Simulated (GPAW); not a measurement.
Crystal: RuN.

```
Ru N
1.0
     0.00000    2.28214    2.28214
     2.28214    0.00000    2.28214
     2.28214    2.28214    0.00000
Ru N
1 1
Direct
  0.00000 0.00000 0.00000
  0.25000 0.25000 0.25000
```

The cell comes from a database or a generator and needn't be the stable form of this composition.

```yaml
Program: GPAW 26.7.0
Task: single point
Functional: PBE
Potentials_or_basis: GPAW PAW data sets (gpaw-data 1.2.1)
Cutoff: 800 eV
Basis: pw
k_mesh: 10 × 10 × 10
Occupations: fermi-dirac, width 0.05 eV
Spin: no spin polarisation
```

On this cell: pressure -3.8 GPa; largest force zero by symmetry; band gap on the k mesh none (metal or under the smearing width).

The same run follows on a disturbed copy (atoms moved at random, drawn with an rms of 0.05 Å):

```xyz
2
Lattice="0.0000 2.2821 2.2821 2.2821 0.0000 2.2821 2.2821 2.2821 0.0000" Properties=species:S:1:pos:R:3 pbc="T T T"
Ru    0.0387   -0.0074   -0.0264
N     1.1623    1.1195    1.1566
```

What does the disturbed cell give?

The energy (extrapolated to zero smearing) moves by +6.1 meV/atom; pressure -3.6 GPa; largest force 0.529 eV/Å; band gap on the k mesh none (metal or under the smearing width).

Forces in eV/Å, atoms in the order of the input:
```
Ru  -0.180 -0.137  0.478
N    0.179  0.137 -0.478
```

Stress tensor (GPa, compression positive):
```
-3.53 -2.97  0.84
-2.97 -3.50  1.11
 0.84  1.11 -3.78
```

Time and hardware: of two timed runs behind this (PBE single point; inputs of 2 atoms), the shorter took 30 s of wall time and the longer 5 min, on one thread of Arm Neoverse V1. The hosts were shared with other jobs.
